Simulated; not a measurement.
Input file:

```yaml
crystal:
  lattice:
    - [9.2964173513, 0.0, 0.0]
    - [0.0, 6.5735597498, 0.0]
    - [0.0, 0.0, 25.3657086756]
  atoms:
    - { symbol: Sn, position: [0.25, 0.0, 0.315386418] }
    - { symbol: Sn, position: [0.75, 0.0, 0.315386418] }
    - { symbol: Sn, position: [0.5, 0.25, 0.315386418] }
    - { symbol: Sn, position: [0.0, 0.25, 0.315386418] }
    - { symbol: Sn, position: [0.5, 0.4987619174, 0.4077191032] }
    - { symbol: Sn, position: [0.0, 0.4987619174, 0.4077191032] }
    - { symbol: Sn, position: [0.75, 0.7512380826, 0.4077191032] }
    - { symbol: Sn, position: [0.25, 0.7512380826, 0.4077191032] }
    - { symbol: Sn, position: [0.75, 0.0032305244, 0.4994713574] }
    - { symbol: Sn, position: [0.25, 0.0032305244, 0.4994713574] }
    - { symbol: Sn, position: [0.0, 0.2467694756, 0.4994713574] }
    - { symbol: Sn, position: [0.5, 0.2467694756, 0.4994713574] }
    - { symbol: Cl, position: [0.5725674366, -0.1029148511, 0.621368208] }
    - { symbol: C, position: [0.709237782, 0.0630694811, 0.6448960347] }
    - { symbol: Cl, position: [0.8663537271, -0.0801071618, 0.6597546774] }
    - { symbol: Cl, position: [0.75, 0.2467694756, 0.5956642149] }
    - { symbol: Cl, position: [0.6480361439, 0.1885501204, 0.7027970388] }
basis:
  ecutwfc: 420
kpoints:
  mp_grid: { grid: [2, 3, 1] }
hamiltonian:
  xc: pbe
  dispersion: d3bj
scf:
  occupations: { method: gaussian, width: 0.1 }
output:
  forces: true
  eigenvalues: true
  write_density: true
  write_potential: true
  elf: true
  volumetric_format: npy
relax:
  adjacent_minimum: "off"
  f_tol: 0.04
  max_steps: 100
  constraints: [{ sites: [0, 1, 2, 3] }]
efield:
  axis: 3
  dipole_correction: true
  ramp_width: 0.04
```

Launched with
```bash
dft run input.yaml --threads 4 --pin off --max-ram 12288MiB --backend cpu --events-out ev --progress --plain --runs-dir out
```

These are results of DFT PBE+D3(BJ), scalar-relativistic, plane waves, PAW, not measurements.

Part of what the program printed, abridged (final results; tables in files aren't shown):

```
WARN: The output density's exchange-correlation potential varies sharply where the density is thin. Do not read a vacuum level from v_tot or v_xc, or from such a field of the output density. On a cell that repeats whose density bears no net charge and no dipole along the vacuum's axis use v_es (v_loc + v_h of the components); under efield.dipole_correction with no amplitude use v_es + v_field, which holds any external_charges[].barrier, or the levels of the report's work_function block, which leave it out; under a non-zero efield.amplitude the vacuum is tilted and has no level; on a cell that repeats and bears such a dipole with no correction it is tilted too, and efield.dipole_correction wi ...
SCF converged after 2 iterations
Free energy (F): -76859.745396 eV
Harris-Foulkes:  -76859.745396 eV  (|F-HF|=2.98e-8)
Internal energy: -76859.727317 eV  (E = F + TS)
E sigma→0 (E₀):  -76859.736357 eV
Entropy (-TS):   -0.018079 eV (-1.063 meV/atom)
Fermi energy:    -0.303748 eV
Dipole field:    D = 0.002361 V/Å  (p = 0.020229 e·Å, saw-weighted, corrected)
Work function:   Φ+ = 4.0304 eV   Φ− = 4.0903 eV
Levels:          The Fermi level and band energies are counted from a zero that moves with the ramp; work functions are not
--- Per-component energies (eV) ---
  E_band       = -3123.490346
  E_kinetic    = 2956.594211
  E_local      = -131066.845395  (includes V_loc(G=0)·N_el)
  E_nonlocal   = -250.085324
  E_hartree    = 65581.073366
  E_xc         = -5059.162622
  E_vxc        = -1687.582013  (∫ρ·V_xc dr)
  E_paw        = -52359.985153  (= ΣΔE_a)
  E_vpaw       = -4238.837722  (= ΣTr[D̂ρ^β])
  E_aug_tail   = 0.000368  (compensation charges beyond the density's cutoff)
  E_efield     = 0.000024  (sawtooth field / dipole correction)
  E_vefield    = 1.144274  (∫n·V_field dr)
  E_ewald      = 43341.881924
  E_disp       = -3.198715  (pairwise vdW)
  E_smearing   = -0.018079  (= −TS)
--- Forces (eV/Å), atoms counted from 1 ---
  atom   1  Sn     0.08594028    -0.64067164    -0.21335033
  atom   2  Sn    -0.01656550    -0.79969975     0.19224740
  atom   3  Sn    -0.15189469     0.73661786    -0.01362912
  atom   4  Sn     0.09461641     0.72815784     0.04074793
  atom   5  Sn     0.00047783    -0.00306162     0.00261438
  atom   6  Sn    -0.00017454    -0.00089781    -0.00481900
  atom   7  Sn    -0.00295030    -0.00331946    -0.00300090
  atom   8  Sn     0.00083129    -0.00121290     0.00697986
  atom   9  Sn    -0.00114874     0.00033263    -0.00426597
  atom  10  Sn    -0.00171660    -0.00111165     0.00407478
  atom  11  Sn    -0.00373528     0.00107666    -0.00149056
  atom  12  Sn     0.00147083     0.00280241    -0.00358448
  atom  13  Cl    -0.00273469    -0.00534897    -0.00186173
  atom  14  C      0.00644882    -0.01075087     0.01406666
  atom  15  Cl    -0.00473030     0.00275375     0.00442678
  atom  16  Cl    -0.00198141    -0.00674099    -0.00036507
  atom  17  Cl    -0.00220004     0.00115802    -0.01878113
--- Band table (eV) ---
  k-point 0: bands = ["-21.9693", "-21.9586", "-21.9436", "-21.9102", "-21.8955", "-21.8794", "-21.8680", "-21.8473", "-21.8393", "-21.8275", "-21.8086", "-21.7962", "-21.7914", "-21.7774", "-21.7708", "-21.7698", "-21.7627", "-21.7494", "-21.7486", "-21.7353", "-21.7349", "-21.7234", "-21.7196", "-21.7099", "-21.7013", "-21.6923", "-21.6869", "-21.6850", "-21.6756", "-21.6674", "-21.6610", "-21.6563", "-21.6529", "-21.6436", "-21.6373", "-21.6263", "-21.6158", "-21.6134", "-21.6102", "-21.6027", "-21.5987", "-21.5902", "-21.5811", "-21.5779", "-21.5711", "-21.5662", "-21.5651", "-21.5532", "-21.5497", "-21.5422", "-21.5304", "-21.5264", "-21.5227", "-21.5132", "-21.4923", "-21.4840", "-21.4 ...
  k-point 1: bands = ["-21.9826", "-21.9414", "-21.9261", "-21.9050", "-21.8935", "-21.8802", "-21.8606", "-21.8477", "-21.8375", "-21.8216", "-21.8090", "-21.7970", "-21.7866", "-21.7816", "-21.7803", "-21.7719", "-21.7608", "-21.7582", "-21.7523", "-21.7464", "-21.7327", "-21.7248", "-21.7150", "-21.7103", "-21.7013", "-21.6927", "-21.6875", "-21.6836", "-21.6780", "-21.6688", "-21.6574", "-21.6540", "-21.6457", "-21.6422", "-21.6351", "-21.6254", "-21.6181", "-21.6149", "-21.6080", "-21.6046", "-21.5982", "-21.5895", "-21.5858", "-21.5796", "-21.5736", "-21.5658", "-21.5604", "-21.5575", "-21.5522", "-21.5444", "-21.5371", "-21.5291", "-21.5131", "-21.5110", "-21.4962", "-21.4912", "-21.4 ...
  k-point 2: bands = ["-21.9743", "-21.9608", "-21.9319", "-21.9147", "-21.8951", "-21.8780", "-21.8686", "-21.8528", "-21.8430", "-21.8329", "-21.7965", "-21.7959", "-21.7891", "-21.7812", "-21.7758", "-21.7614", "-21.7591", "-21.7519", "-21.7472", "-21.7460", "-21.7281", "-21.7242", "-21.7124", "-21.7118", "-21.7009", "-21.6947", "-21.6824", "-21.6779", "-21.6767", "-21.6687", "-21.6609", "-21.6518", "-21.6456", "-21.6420", "-21.6322", "-21.6309", "-21.6261", "-21.6144", "-21.6103", "-21.6081", "-21.6051", "-21.5938", "-21.5882", "-21.5799", "-21.5740", "-21.5710", "-21.5620", "-21.5554", "-21.5484", "-21.5358", "-21.5275", "-21.5250", "-21.5213", "-21.5073", "-21.4944", "-21.4845", "-21.4 ...
  k-point 3: bands = ["-21.9798", "-21.9478", "-21.9320", "-21.9012", "-21.8923", "-21.8714", "-21.8641", "-21.8495", "-21.8445", "-21.8284", "-21.8011", "-21.7940", "-21.7868", "-21.7837", "-21.7810", "-21.7677", "-21.7625", "-21.7539", "-21.7465", "-21.7430", "-21.7324", "-21.7261", "-21.7155", "-21.7100", "-21.7034", "-21.6951", "-21.6885", "-21.6796", "-21.6744", "-21.6614", "-21.6564", "-21.6515", "-21.6465", "-21.6410", "-21.6297", "-21.6269", "-21.6240", "-21.6178", "-21.6118", "-21.6069", "-21.6060", "-21.5939", "-21.5872", "-21.5813", "-21.5771", "-21.5734", "-21.5615", "-21.5567", "-21.5524", "-21.5383", "-21.5342", "-21.5265", "-21.5142", "-21.5103", "-21.4960", "-21.4902", "-21.4 ...
--- Relaxed structure (42 steps of the walk, 42 accepted, 0 SCFs on fresh bases) ---
  F+E_penalty+E_count = -76859.74539644 eV   max|allowed force component| = 1.878e-2 eV/Å
  atoms:
    - { symbol: Sn, position: [0.25, 0.0, 0.31538641] }
    - { symbol: Sn, position: [0.75, 0.0, 0.31538641] }
    - { symbol: Sn, position: [0.5, 0.24999999, 0.31538641] }
    - { symbol: Sn, position: [0.0, 0.24999999, 0.31538641] }
    - { symbol: Sn, position: [0.49505296, 0.69830965, 0.32727853] }
    - { symbol: Sn, position: [-0.00605012, 0.68371739, 0.35433800] }
    - { symbol: Sn, position: [0.70771751, 0.68824207, 0.41860644] }
    - { symbol: Sn, position: [0.25647960, 0.80100139, 0.42310721] }
    - { symbol: Sn, position: [0.64557376, 0.13905826, 0.42958926] }
    - { symbol: Sn, position: [0.17434375, 0.12314923, 0.50031787] }
    - { symbol: Sn, position: [-0.05164265, 0.31706554, 0.43068002] }
    - { symbol: Sn, position: [0.34082604, 0.33666162, 0.41748027] }
    - { symbol: Cl, position: [0.53691765, -0.12051503, 0.56370489] }
    - { symbol: C, position: [0.71285358, -0.06983004, 0.58869818] }
    - { symbol: Cl, position: [0.84015202, -0.23418592, 0.55714828] }
    - { symbol: Cl, position: [0.75939218, 0.18826885, 0.57551335] }
    - { symbol: Cl, position: [0.71613702, -0.11375025, 0.65783768] }
```

The relaxation met its thresholds.

It took 14 min on 4 threads of Intel(R) Xeon(R) Platinum 8488C (Sapphire Rapids) (shared host), peak memory 3 GiB.